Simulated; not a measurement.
# GaP: from supercell energies to defect levels (Cr on the Ga site)

The calculation used DFT PBE, scalar-relativistic, plane waves, PAW. (420 eV cutoff, 2×2×2 k-mesh, shifted by half a step, Gaussian smearing of 0.01 eV, collinear spin)

Host crystal, relaxed:

```
CELL_PARAMETERS angstrom
0.00000 2.75256 2.75256
2.75256 0.00000 2.75256
2.75256 2.75256 0.00000
ATOMIC_POSITIONS crystal
Ga 0.00000 0.00000 0.00000
P 0.25000 0.25000 0.25000
```

The Cr on the Ga site was set at (0.000, 0.000, 0.000) of the host cell, in a supercell of 32 sites (667 Å³), relaxed at fixed cell in each charge q. The host's Kohn–Sham gap is 1.58 eV and its static dielectric constant 12.9 (mean). For each charge: the supercell's free energy over the neutral one with q electrons exchanged at the valence band top, F(q) − F(0) + qE_v; the image-charge term; and the term that aligns the potential far from the defect with the host's.

```json
{"q": "+1", "F(q) − F(0) + qE_v (eV)": "-0.486", "image charge (eV)": "0.185", "alignment (eV)": "0.005"}
{"q": "0", "F(q) − F(0) + qE_v (eV)": "0.000", "image charge (eV)": "0.000", "alignment (eV)": "0.000"}
{"q": "-1", "F(q) − F(0) + qE_v (eV)": "0.732", "image charge (eV)": "0.185", "alignment (eV)": "-0.035"}
```

Question: Add the terms and find the levels between neighbouring charges, ε(q/q′) = [A(q′) − A(q)]/(q − q′), with and without the two corrections.

Answer: A(q): -0.296 eV for +1, 0.000 eV for 0, 0.882 eV for -1.
```tsv
level	corrected (eV over E_v)	uncorrected (eV)
(+1/0)	0.30	0.49
(0/-1)	0.88	0.73
```

As a check, a point charge in a simple cubic cell of this volume has q²αe²/(2εL) = 0.182 q² eV (e² = 14.40 eV Å, α = 2.837, L = 8.74 Å); the shape of the real cell can change it somewhat. The term grows as q², so it pushes donor levels down and acceptor levels up. The program doubts the alignment for q = +1, -1, so levels beside it are uncertain by about that term.

Question: Which of these charges is lowest with the Fermi level at the valence band top, at mid-gap and at the conduction band bottom?

Answer: The line A(q) + qE_F that lies lowest gives the charge: +1 at E_F = 0.00 eV, 0 at E_F = 0.79 eV, -1 at E_F = 1.58 eV. In charge 0, -1 the cell has partly filled levels, from a carrier spread over the host's bands, a defect level that the small cell broadens into a band, or a degenerate defect level that the symmetric start can't split, so the levels beside it are doubtful. Charges beyond those computed could lie lower near the band edges.

Question: The neutral defect forms at 1.72 eV with atoms taken from and returned to the elements. What are the formation energies at those three Fermi levels, and what share of sites would hold the defect at 1200 K with E_F at mid-gap, if the host still stood at that temperature?

Answer: E_f = E_f(0) + A(q) + qE_F = 1.42, 1.72, 1.02 eV. In the dilute limit the share is exp(−E_f/k_BT) = exp(−1.716/0.1034) = 6.2×10⁻⁸, leaving out degeneracy and vibrational entropy. Both elements stand at their elemental potentials, a limit that the host or competing compounds often put out of reach. The small cell and the narrow Kohn–Sham gap leave errors of tenths of an eV or more, which change the share by orders of magnitude.

Timing: 7 of the runs behind this (inputs of 2 to 32 atoms) took 5.6 s to 2.5 min of wall time each (median 28 s), on 1 to 4 threads of Arm Neoverse V1 (where recorded). For example: PBE single point, 14 s on 4 threads; PBE relaxation (3 runs), 1.7 to 2.5 min each on 4 threads. Launch command of the longest: `dft run input.yaml --threads 4 --pin off --max-ram 6144MiB --backend cpu --events-out ev --progress --plain --runs-dir out`. Each time covers all that its run computed. Some machines were shared, so the times are rough. The program was a development build.
